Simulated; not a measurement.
Write the native input for the program that does the following.

```
Task                : single point
Functional          : PBE
Potentials or basis : built-in PAW
Cutoff              : 420 eV (not typed: the program's choice for these potentials)
k mesh              : 8 × 8 × 5
Occupations         : fermi-dirac, width 0.05 eV
Spin                : collinear spin, ferromagnetic start
Starting moments    : [3.0, 0.0, 0.0, 0.0, 0.0] μB
```

The system is Li2FeS2.

```
Fe S Li
1.0
     3.88636    0.00000    0.00000
    -1.94318    3.36568    0.00000
     0.00000    0.00000    6.21430
Fe S Li
1 2 2
Direct
  0.32998 0.67541 0.62884
  0.31911 0.66574 0.24680
  0.99969 0.99415 0.75669
  0.68066 0.33055 0.03161
  0.98680 0.99278 0.34790
```

The cell comes from a database or a generator and needn't be the stable form of this composition.

The cell isn't the ideal one: atoms moved at random, drawn with an rms of 0.05 Å.

The input as run:

input.yaml

```yaml
crystal:
  lattice:
    - [3.8863551131, 0.0, 0.0]
    - [-1.9431775565, 3.365682256, 0.0]
    - [0.0, 0.0, 6.214299]
  atoms:
    - { symbol: Fe, position: [0.329982, 0.675407, 0.628838], spin: 3.0 }
    - { symbol: S, position: [0.319114, 0.665741, 0.246797] }
    - { symbol: S, position: [-0.000313, -0.005845, 0.756691] }
    - { symbol: Li, position: [0.680658, 0.330548, 0.031607] }
    - { symbol: Li, position: [-0.0132, -0.007217, 0.347902] }
hamiltonian:
  xc: pbe
  pseudopotentials: { kind: paw }
magnetization:
  spin_polarized: true
kpoints:
  mp_grid: { grid: [8, 8, 5] }
scf:
  occupations: { method: fermi_dirac, width: 0.05 }
output:
  forces: true
  stress: true
  eigenvalues: true
  write_density: true
  write_potential: true
  elf: true
  volumetric_format: npy
```

Potentials or basis: built-in PAW.

Launch:

```sh
$ dft run input.yaml --threads 2 --pin off --max-ram 5120MiB --backend cpu --events-out ev --progress --plain --runs-dir out
```

Results of the run:

| Property | Result |
| --- | --- |
| Pressure | -0.6 GPa |
| Largest force | 0.401 eV/Å |
| Band gap on the k mesh | none (metal or under the smearing width) |
| Net moment | 3.99 μB per cell |
| Absolute moment | 4.01 μB per cell |
| Site moments | Fe +3.22; S +0.11, +0.18; Li +0.01, +0.00 μB |

Caveat: a cell with one magnetic atom can't hold antiferromagnetic order, which such compounds often take.

Wall time 2.3 min on 2 threads of Intel(R) Xeon(R) Processor @ 2.50GHz (Skylake/Cascade Lake), on a shared host, peak memory 0.75 GiB.
